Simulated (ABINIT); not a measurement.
Crystal: BaF2 (Frankdicksonite).

```
Ba F
1.0
     0.00000    3.10005    3.10005
     3.10005    0.00000    3.10005
     3.10005    3.10005    0.00000
Ba F
1 2
Direct
  0.00000 0.00000 0.00000
  0.75000 0.75000 0.75000
  0.25000 0.25000 0.25000
```

Base run:

```yaml
Program: ABINIT 10.8.3 (patched build)
Functional: r2SCAN
Potentials_or_basis: SG15 NC PBE v1.2
Cutoff: 1306 eV
k_mesh: 6 × 6 × 6
Occupations: fermi-dirac, width 0.05 eV
Spin: no spin polarisation
```

Its results: band gap on the k mesh 7.38 eV, indirect (least direct gap 7.46 eV); pressure -0.4 GPa.

Task: The run is repeated on the same cell with these changes: potentials or basis from SG15 NC PBE v1.2 to PseudoDojo NC SR PBE v0.4.1 standard; cutoff from 1306 eV to 1361 eV. What comes out?

Result: Band gap on the k mesh 7.23 eV, indirect (least direct gap 7.30 eV); pressure -0.2 GPa.

Caveats: the potentials were made for another functional, which shifts forces and pressure; spin-orbit coupling is left out, which moves the levels of the heavy elements; this set's barium file shifts pressures by 1 GPa against other sets (some runs); a meta-GGA on potentials with a model core is unreliable (some runs); this release of the barium file is off (some runs).

Of two timed runs behind this (r2SCAN band structure; inputs of 3 atoms), the shorter needed 7.2 min of wall time and the longer 9.5 min, on 4 MPI ranks of Arm Neoverse V1. Launch command: `mpirun --bind-to none -np 4 abinit run.abi > log 2>&1`. The hosts were shared with other jobs.
